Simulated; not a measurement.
Write a Python script for the Python package of the program (0.2.0) that makes the orbital character of the bands of AlP, space group P6_3mc. Level of theory: PBEsol, PAW, the default cutoff (420 eV here), 6×6×4 k-points, fixed occupations.

```
Al P
1.0
     3.86348    0.00000    0.00000
    -1.93174    3.34587    0.00000
     0.00000    0.00000    6.34144
Al P
2 2
Direct
  0.33333 0.66667 0.00007
  0.66667 0.33333 0.50007
  0.33333 0.66667 0.37493
  0.66667 0.33333 0.87493
```

`run_fatbands.py`:
```python
"""Orbital character of the bands of AlP."""

from pathlib import Path
import logging
import sys
import warnings

import dft
from ase import Atoms
import pandas as pd

logging.basicConfig(stream=sys.stdout, format="%(name)s: %(message)s")
logger = logging.getLogger("calc")
logger.setLevel(logging.INFO)


def main() -> None:
    warnings.simplefilter("ignore", dft.DeckWarning)

    atoms = Atoms(
        ["Al", "Al", "P", "P"],
        scaled_positions=[
            [1 / 3, 2 / 3, 6.9e-05],
            [2 / 3, 1 / 3, 0.500069],
            [1 / 3, 2 / 3, 0.374931],
            [2 / 3, 1 / 3, 0.874931],
        ],
        cell=[
            [3.863483, 0.0, 0.0],
            [-1.931741, 3.345874, 0.0],
            [0.0, 0.0, 6.341443],
        ],
        pbc=True,
    )
    system = dft.Crystal.from_ase(atoms)

    points = {"G": (0.0, 0.0, 0.0), "M": (0.5, 0.0, 0.0), "K": (0.33333, 0.33333, 0.0), "A": (0.0, 0.0, 0.5), "L": (0.5, 0.0, 0.5), "H": (0.33333, 0.33333, 0.5)}
    base = (
        system.calculation()
        .functional("pbesol")
        .kpoints(6, 6, 4, center="gamma")
        .occupations(dft.OccupationsMethod.FIXED)
        .band_structure(list(points.values()), intervals=1)
        .fat_bands()
    )
    def show(event):
        row = event["data"]
        if event["event"] == "scf_iter" and row.get("harris_foulkes_ev") is not None:
            logger.info(f"  iteration {row['iter']:3d}  Harris-Foulkes {row['harris_foulkes_ev']:.5f} eV  residual {row['dr2_ev']:.2e}")


    done = base.session().plan().execute(on_event=show)
    summary = done.report
    file = Path(done.write_results("results")) / "fatbands.tsv"
    names = file.read_text().splitlines()[0].lstrip("# ").split("\t")
    table = pd.read_csv(file, sep="\t", comment="#", names=names)
    near = table[table.e_minus_ef.abs() < 3]
    for ik, label in enumerate(points):
        print(label)
        for _, row in near[near.ik == ik].iterrows():
            main = row[names[4:]].astype(float).nlargest(2)
            logger.info(f"   band {int(row.band):3d} {row.e_minus_ef:7.3f} eV  " + ", ".join(f"{k} {v:.2f}" for k, v in main.items()))


if __name__ == "__main__":
    main()
```

Running `python run_fatbands.py` prints:
```text
calc:   iteration   1  Harris-Foulkes -2531.45370 eV  residual 1.58e-02
calc:   iteration   2  Harris-Foulkes -2531.44923 eV  residual 7.58e-04
calc:   iteration   3  Harris-Foulkes -2531.44922 eV  residual 1.11e-04
calc:   iteration   4  Harris-Foulkes -2531.44925 eV  residual 1.50e-06
calc:   iteration   5  Harris-Foulkes -2531.44925 eV  residual 2.70e-08
calc:   iteration   6  Harris-Foulkes -2531.44925 eV  residual 9.67e-10
G
calc:    band   3  -0.933 eV  p2_l1_3P 0.39, p3_l1_3P 0.39
calc:    band   4  -0.933 eV  p2_l1_3P 0.39, p3_l1_3P 0.39
calc:    band   5  -0.114 eV  p2_l1_3P 0.45, p3_l1_3P 0.45
calc:    band   6  -0.000 eV  p2_l1_3P 0.47, p3_l1_3P 0.47
calc:    band   7  -0.000 eV  p2_l1_3P 0.47, p3_l1_3P 0.47
calc:    band   8   2.320 eV  al0_l0_3S 0.19, al1_l0_3S 0.19
M
calc:    band   5  -2.199 eV  p2_l1_3P 0.34, p3_l1_3P 0.34
calc:    band   6  -2.075 eV  p2_l1_3P 0.32, p3_l1_3P 0.32
calc:    band   7  -0.856 eV  p2_l1_3P 0.40, p3_l1_3P 0.40
calc:    band   8   1.824 eV  al0_l1_3P 0.17, al1_l1_3P 0.17
K
calc:    band   5  -2.632 eV  p2_l1_3P 0.32, p3_l1_3P 0.32
calc:    band   6  -2.632 eV  p2_l1_3P 0.32, p3_l1_3P 0.32
calc:    band   7  -2.466 eV  p2_l1_3P 0.37, p3_l1_3P 0.37
calc:    band   8   2.093 eV  al0_l1_3P 0.30, al1_l1_3P 0.30
A
calc:    band   4  -0.513 eV  p2_l1_3P 0.53, p3_l1_3P 0.31
calc:    band   5  -0.513 eV  p3_l1_3P 0.53, p2_l1_3P 0.31
calc:    band   6  -0.513 eV  p2_l1_3P 0.69, p3_l1_3P 0.15
calc:    band   7  -0.513 eV  p3_l1_3P 0.69, p2_l1_3P 0.15
L
calc:    band   4  -1.668 eV  p2_l1_3P 0.56, p3_l1_3P 0.16
calc:    band   5  -1.668 eV  p3_l1_3P 0.56, p2_l1_3P 0.16
calc:    band   6  -1.644 eV  p2_l1_3P 0.51, p3_l1_3P 0.21
calc:    band   7  -1.644 eV  p3_l1_3P 0.51, p2_l1_3P 0.21
calc:    band   8   2.199 eV  al1_l1_3P 0.32, p2_l0_3S 0.20
calc:    band   9   2.199 eV  al0_l1_3P 0.32, p3_l0_3S 0.20
H
calc:    band   6  -1.239 eV  p3_l1_3P 0.55, p2_l1_3P 0.21
calc:    band   7  -1.239 eV  p2_l1_3P 0.55, p3_l1_3P 0.21
```

Notes:
- Total energies depend on the potentials; only differences at equal settings carry meaning. A total without «per atom» is that of the cell as typed.
- The computed bands are complete only to about 3.2 eV above the Fermi level.
- With fixed filling the reported Fermi level is the top filled level among the k-points of the SCF.
- The structure comes from a database of computed cells and needn't be a stable or known phase.
- Gaps and levels are Kohn-Sham values on a finite set of k-points.
- Energies are less the Fermi level and bands count from 0. Only the largest channels are printed, equivalent atoms hold more, and in degenerate sets the split between sites is arbitrary; shells that the potentials lack have no channel.
- Run time: 5.8 s on 1 thread of Arm Neoverse V1 (shared host), peak memory 0.37 GiB.
